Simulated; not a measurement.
## Calculated electric field gradients for Ca4Mg3H14

The cell is a Materials Project structure (computed, not necessarily an observed phase).

Space group P-62m (No. 189); a = 6.2395, c = 6.8603 Å, γ = 120.00°.

```
site  Wyckoff  site symmetry       x       y       z
 Ca1       2e            3.m  0.0000  0.0000  0.7351
 Ca3       2d           -6..  0.6667  0.3333  0.5000
  Mg       3f            m2m  0.4463  0.4463  0.0000
  H8       6i            ..m  0.3887  0.3887  0.7237
 H14       3g            m2m  0.7372  0.7372  0.5000
 H17       3f            m2m  0.7707  0.7707  0.0000
 H20       2c           -6..  0.6667  0.3333  0.0000
```

One atom of each set is listed.

The numbers come from a DFT calculation (r2SCAN, plane waves and PAW, scalar-relativistic, 500 eV cutoff, Γ-centred 5×5×4 k-points, Fermi–Dirac smearing 0.02 eV).

V_zz is the principal component of the electric field gradient with the largest magnitude, η = (V_xx − V_yy)/V_zz and C_Q = eQV_zz/h.

Ca-43: I = 7/2, Q = -40.80 mb; ²⁵Mg: I = 5/2, Q = 199.4 mb; 2H: I = 1, Q = 2.858 mb. Nuclear quadrupole moments: year-2017 set (Pyykkö).

```
site  atoms                          first shell  V_xx, V_yy, V_zz (10²¹ V/m²)     η  C_Q (MHz)
 Ca1      2                   9 H at 2.30–2.43 Å             0.64, 0.64, -1.29  0.00       1.27
 Ca3      2                   9 H at 2.33–2.47 Å            -1.24, -1.24, 2.47  0.00      -2.44
  Mg      3                   5 H at 1.83–2.02 Å            -0.73, -1.14, 1.87  0.22       9.02
  H8      6  1 Mg at 1.93 Å, 3 Ca at 2.43–2.47 Å            -0.14, -0.16, 0.30  0.07      0.020
 H14      3                  4 Ca at 2.30–2.33 Å          -0.059, -0.073, 0.13  0.11      0.009
 H17      3  3 Mg at 2.02–2.41 Å, 2 Ca at 2.31 Å           -0.033, -0.18, 0.21  0.70      0.015
 H20      2                       3 Mg at 1.83 Å             0.36, 0.36, -0.72  0.00     -0.050
```

An axis of threefold or higher order runs through Ca1, Ca3 and H20, so V_zz lies along it and η is zero. At H8 and H17 V_zz points along its shortest bond, to Mg (within 8°) in each case.

Run time: the run behind this (21 atoms in its input) needed 47 s on one thread of Arm Neoverse V2. Command: `dft run input.yaml --threads 1 --pin off --max-ram 2560MiB --backend cpu --events-out ev --progress --plain --runs-dir out`. The host was shared, so the time is rough. The program was a development build.
